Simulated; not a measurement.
Property card for CoTe

All numbers below come from DFT PBE, scalar-relativistic, plane waves, PAW.

Cutoff 420 eV; k points 12×12×8 on the computed 4-atom cell (Γ-centred); Gaussian smearing, width 0.10 eV; no spin polarisation.

The structure is relaxed at this level of theory with its symmetry kept. Whether it is the stable form of this composition wasn't checked.

```
CELL_PARAMETERS angstrom
3.91087 0.00000 0.00000
-1.95543 3.38691 0.00000
0.00000 0.00000 5.29871
ATOMIC_POSITIONS crystal
Co 0.00000 0.00000 0.00000
Co 0.00000 0.00000 0.50000
Te 0.33333 0.66667 0.25000
Te 0.66667 0.33333 0.75000
```

Q: Formation energy from the elements' standard states (uncorrected)?

A: -0.033 eV/atom.

Q: Density of states at the Fermi level?

A: 3.09 states/eV per cell.

Q: Löwdin character within 0.5 eV of the Fermi level?

A: Co 3d 72 %, Te 5p 20 %.

Q: Bader charges (e)?

A: Co (2 in the cell) 0.04, Te (2 in the cell) -0.04.

Spin-orbit coupling is left out, which matters for the bands of heavy elements. Spin polarisation was left out, and a magnetic state may lie lower.

A ferromagnetic start lost its moments in a first run, so spin was left out; other magnetic orders weren't tried.

Cost: 3 timed runs behind this (inputs of 2 to 4 atoms) took 10 to 79 s of wall time each, on one thread (processor not recorded). For example: PBE single point, 79 s. The program was a development build.
